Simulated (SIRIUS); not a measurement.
## TiRu under changes of volume

One of the cells (14.713 Å³/atom); the others are scaled copies at fixed shape and fractional positions:

```
CELL_PARAMETERS angstrom
3.08731 0.00000 0.00000
0.00000 3.08731 0.00000
0.00000 0.00000 3.08731
ATOMIC_POSITIONS crystal
Ru 0.00000 0.00000 0.00000
Ti 0.50000 0.50000 0.50000
```

- Program: SIRIUS 7.10.0
- Functional: PBE
- Potentials or basis: PseudoDojo 0.4.1 PBE standard (scalar relativistic)
- Cutoff: 1152 eV
- Density cutoff: 4606 eV
- k mesh: 9 × 9 × 9
- Occupations: fermi-dirac, width 0.05 eV
- Spin: no spin polarisation

```tsv
volume (Å³/atom)	energy over the lowest point (meV/atom)	pressure (GPa)
13.559	62.86	19.7
13.848	32.71	13.7
14.136	?	?
14.713	0.00	-0.9
15.002	5.25	-4.9
15.290	17.24	-8.4
```

Task: What does the run at 14.136 Å³/atom give?

Result: Energy over the lowest point 12.85 meV/atom; pressure 8.3 GPa.

Worked out: A Birch-Murnaghan fit of order 3 (a polynomial in V^(-2/3)) to the other rows has its minimum at 14.65 Å³/atom with B0 = V·E''(V) = 216 GPa and B' = 4.2. It gives 12.90 meV/atom at 14.136 Å³/atom, against the run's 12.85, and -dE/dV = 8.4 GPa, against 8.3.

Energies are extrapolated to zero smearing.

Cost: 6 timed runs behind this (PBE single point; inputs of 2 atoms) took 39 to 53 s of wall time each (median 46 s), on one thread of Arm Neoverse V2. The hosts were shared with other jobs.
